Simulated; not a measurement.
# Ge3N4: a single-point run

Wanted: field gradients for Ge3N4.

Program: an electronic-structure code. Level of theory: DFT, PBE, plane-wave PAW, default files, scalar-relativistic. These are calculated values, not measurements.

1 further run of the same task is left out (it didn't finish).

### Step 1. The system as given

The structure is cubic, space group Fd-3m (No. 227). Conventional cell: a = 5.816 Å, b = 5.816 Å, c = 5.816 Å, α = 90.00°, β = 90.00°, γ = 90.00°. Around Ge (site symmetry -3m) lie 6 N at 1.41 Å. Around Ge (site symmetry -43m) lie 4 N at 1.34 Å. N (site symmetry 3m) is surrounded by 4 Ge at 1.34 to 1.41 Å.

As a file:

```cif
data_structure
_symmetry_space_group_name_H-M 'Fd-3m:1'
_symmetry_Int_Tables_number 227
_cell_length_a 5.8164
_cell_length_b 5.8164
_cell_length_c 5.8164
_cell_angle_alpha 90.000
_cell_angle_beta 90.000
_cell_angle_gamma 90.000
_cell_volume 196.77
loop_
_atom_site_label
_atom_site_type_symbol
_atom_site_symmetry_multiplicity
_atom_site_Wyckoff_symbol
_atom_site_fract_x
_atom_site_fract_y
_atom_site_fract_z
_atom_site_occupancy
Ge1 Ge 16 d 0.12500 0.62500 0.12500 1
Ge2 Ge 8 a 0.50000 0.00000 0.50000 1
N1 N 32 e 0.38320 0.38320 0.38320 1
```

### Step 2. Running it

Contents of input.yaml:

```yaml
crystal:
  lattice:
    - [0.0, 2.908185, 2.908185]
    - [2.908185, 0.0, 2.908185]
    - [2.908185, 2.908185, 0.0]
  atoms:
    - { symbol: Ge, position: [0.125, 0.125, 0.125] }
    - { symbol: Ge, position: [0.625, 0.125, 0.125] }
    - { symbol: Ge, position: [0.125, 0.125, 0.625] }
    - { symbol: Ge, position: [0.125, 0.625, 0.125] }
    - { symbol: Ge, position: [0.5, 0.5, 0.5] }
    - { symbol: Ge, position: [0.75, 0.75, 0.75] }
    - { symbol: "N", position: [0.8832, 0.8832, 0.8832] }
    - { symbol: "N", position: [0.8996, 0.3668, 0.3668] }
    - { symbol: "N", position: [0.8832, 0.8832, 0.3504] }
    - { symbol: "N", position: [0.3668, 0.8996, 0.3668] }
    - { symbol: "N", position: [0.3504, 0.8832, 0.8832] }
    - { symbol: "N", position: [0.3668, 0.3668, 0.3668] }
    - { symbol: "N", position: [0.8832, 0.3504, 0.8832] }
    - { symbol: "N", position: [0.3668, 0.3668, 0.8996] }
kpoints:
  mp_grid: { grid: [6, 6, 6] }
scf:
  occupations: { method: fermi_dirac, width: 0.02 }
  max_iter: 60
hamiltonian:
  xc: pbe
  pseudopotentials: { kind: paw }
output:
  forces: true
  stress: true
  populations: true
  efg:
    quadrupole_moments_barn: { Ge: -0.196, "N": 0.02044 }
    contact_densities: true
```

The run is started by

```
> dft run input.yaml --threads 1 --pin off --max-ram 2560MiB --backend cpu --events-out ev --progress --plain --runs-dir out
```

Q: Will this input give a usable result? If not, why, and what should change?

This run ends as converged. It gives a pressure of 2212 GPa and a largest force of 14.2 eV/Å, which is large; a structure far from rest gives such values too, whatever the setting.

The structure is squeezed far below its natural size. The shortest distance in the input is 1.34 Å, between atoms 5 (Ge) and 8 (N).

The cure: use the intended lattice or bond lengths.

Of two timed runs behind this (inputs of 14 atoms), the shorter took 13 s of wall time and the longer 19 s, on one thread of Arm Neoverse V1. The hosts were shared with other jobs. The program was a development build.
